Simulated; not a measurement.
Tuning gaps by epitaxial strain

Plane-wave DFT, PBE, scalar-relativistic PAW potentials, cutoff 420 eV, no spin-orbit coupling; no spin polarisation. Equal strain along a and b of the conventional cell, c and the atoms relaxed; gaps sought over the whole zone.

```tsv
crystal	strain: gap (eV)
Cu₂O (Pn-3m)	-3.0 %: 0.418; -2.0 %: 0.440; -1.0 %: 0.459; +0.0 %: 0.476; +1.0 %: 0.428; +2.0 %: 0.382; +3.0 %: 0.339
AlP (F-43m)	-3.0 %: 1.367; -2.0 %: 1.458; -1.0 %: 1.547; +0.0 %: 1.632; +1.0 %: 1.526; +2.0 %: 1.426; +3.0 %: 1.331
GaP (F-43m)	-4.5 %: 1.141; -3.0 %: 1.315; -1.5 %: 1.481; +0.0 %: 1.583; +1.5 %: 1.343; +3.0 %: 1.111; +4.5 %: 0.887
ZnS (F-43m)	-3.0 %: 2.034; -2.0 %: 2.032; -1.0 %: 2.025; +0.0 %: 2.018; +1.0 %: 1.933; +2.0 %: 1.852; +3.0 %: 1.775
ZnO (P6_3mc)	-6.0 %: 0.613; -4.0 %: 0.671; -2.0 %: 0.716; +0.0 %: 0.744; +2.0 %: 0.753; +4.0 %: 0.749; +6.0 %: 0.742
```

Question: What are the slopes on either side of zero strain, and why can they differ?

Answer: Cu₂O (Pn-3m) +17 and -48; AlP (F-43m) +85 and -106; GaP (F-43m) +68 and -160; ZnS (F-43m) -7 and -85; ZnO (P6_3mc) +14 and +5 meV per % (over the first step on the compressive side, then on the tensile side; a positive slope means the gap grows as the plane is stretched). The slope drops from the first side to the second in Cu₂O (Pn-3m), AlP (F-43m), GaP (F-43m), ZnS (F-43m). The gap is the smallest distance between any valence top and conduction valley, so its slope drops where another pair takes over. In Cu₂O (Pn-3m), AlP (F-43m), GaP (F-43m), ZnS (F-43m) the shear part of the strain lowers the cubic symmetry and splits a degenerate band edge or a set of equal valleys, and whichever member moves into the gap sets it on each side of zero. Relaxations kept the strained cell's symmetry, so distortions at large strain weren't sought, and coherent films seldom hold more than 2 to 3 %. Splitting by shear is how strain cuts scattering and transport mass in Si and Ge channels; masses under strain weren't computed. The slope of one pair of band edges is as a rule more reliable than the Kohn–Sham gap, while the strain at which pairs cross shifts with the functional.

Cost: about 28 core-minutes for the runs cited, on Arm Neoverse V2, Intel Xeon Platinum 8559C (Emerald Rapids), Intel Xeon Platinum 8488C (Sapphire Rapids) and other processors (shared hosts).